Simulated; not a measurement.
A crystal relaxed with r2SCAN in a plane-wave code has space group R-3m:H (No. 166) and a = 3.998 Å, c = 20.875 Å.

| atom | site | x | y | z |
| --- | --- | --- | --- | --- |
| Na | 3b | 0.6667 | 0.3333 | 0.8333 |
| In | 3a | 0.0000 | 0.0000 | 0.0000 |
| Xx | 6c | 0.3333 | 0.6667 | 0.9261 |

With r2SCAN the valence top lies at k = (1/4, 3/8, 3/8) and the conduction bottom at F, 1.49 eV higher; the smallest vertical gap, at F, is 1.74 eV. PBE gives an indirect gap of 1.08 eV, from k = (1/4, 3/8, 3/8) to F; the least direct gap is 1.28 eV at Γ. Meshes: r2SCAN 8×8×8, PBE 8×8×8.

Q: Which element is Xx?
A. O
B. S
C. Te
D. Se

A: D. Xx is Se: a 4-atom cell of NaInSe₂ started from a crystallographic database. Around Na lie 6 Se at 3.01 Å; around In lie 6 Se at 2.78 Å; around Se lie 3 In at 2.78 Å and 3 Na at 3.01 Å.

Calculated for a static, non-magnetic cell.

Spin-orbit coupling is left out, which matters wherever the heavy atoms make up the band edges.

Where an edge lies off the special points, it is a point of the mesh or the k point where a search put PBE's edge or least direct gap, reused for the other functionals, whose own edges may lie a little apart.

Coordinates of k points refer to the reciprocal vectors of the primitive cell of the runs.

Time and hardware: 5 timed runs behind this (inputs of 4 atoms) took 5.7 to 27 s of wall time each (median 10 s), on 2 threads (processor not recorded). Among them: PBE band structure, 5.7 s; r2SCAN single point, 10 s; PBE relaxation, 22 s; r2SCAN relaxation, 27 s. Each time covers all that its run computed. The program was a development build.
